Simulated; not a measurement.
## Two inputs for KGaCl4

Cell: a measured structure from the Crystallography Open Database (COD), taken as it stands.

```cif
data_KGaCl4
_symmetry_space_group_name_H-M 'P2_1/c'
_symmetry_Int_Tables_number 14
_cell_length_a 7.2230
_cell_length_b 10.4377
_cell_length_c 11.4585
_cell_angle_alpha 90.000
_cell_angle_beta 125.710
_cell_angle_gamma 90.000
loop_
_atom_site_label
_atom_site_type_symbol
_atom_site_symmetry_multiplicity
_atom_site_Wyckoff_symbol
_atom_site_fract_x
_atom_site_fract_y
_atom_site_fract_z
K K 4 e 0.0064 0.6957 0.1980
Ga Ga 4 e 0.5717 0.4476 0.3154
Cl9 Cl 4 e 0.2057 0.0799 0.6713
Cl13 Cl 4 e 0.7326 0.2808 0.4513
Cl17 Cl 4 e 0.2896 0.9644 0.3088
Cl21 Cl 4 e 0.3723 0.3786 0.5645
```

One atom of each set is listed.

Reference run. Method: Kohn–Sham DFT, PBE, plane waves and PAW, scalar-relativistic, 420 eV cutoff, Γ-centred 5×3×3 k-points, Fermi–Dirac smearing 0.02 eV.

Task: The input is changed as follows: `hamiltonian.xc`: pbe → r2scan. What happens to V_zz (10²¹ V/m²) and η?

Result: 

| site | V_zz reference | η reference | V_zz changed | η changed |
| --- | --- | --- | --- | --- |
| K | -0.67 | 0.67 | -0.73 | 0.65 |
| Ga | -1.07 | 0.47 | -1.09 | 0.46 |
| Cl9 | 17.05 | 0.00 | 16.25 | 0.01 |
| Cl13 | 17.46 | 0.12 | 16.65 | 0.11 |
| Cl17 | 17.13 | 0.12 | 16.36 | 0.11 |
| Cl21 | 18.32 | 0.10 | 17.40 | 0.11 |

The largest change of V_zz is on Cl21, from 18.32 to 17.40. In per cent, |V_zz| changes by +9 on K, +2 on Ga, -5 on Cl (all sites that start above 0.5). The cutoff that the program takes moves with it, from 420 to 500 eV. SCF iterations: 7 and 7.

On the reference run: The largest force is 0.6 eV/Å, so the atoms aren't at the calculated equilibrium and relaxing them would move these values.

Run times: of two timed runs behind this (inputs of 24 atoms), the shorter took 21 s of wall time and the longer 41 s, on 4 threads of Intel Xeon Platinum 8559C (Emerald Rapids). Launch command: `dft run input.yaml --threads 4 --pin off --max-ram 8192MiB --backend cpu --events-out ev --progress --plain --runs-dir out`. The hosts were shared, so the times are rough. The program was a development build.
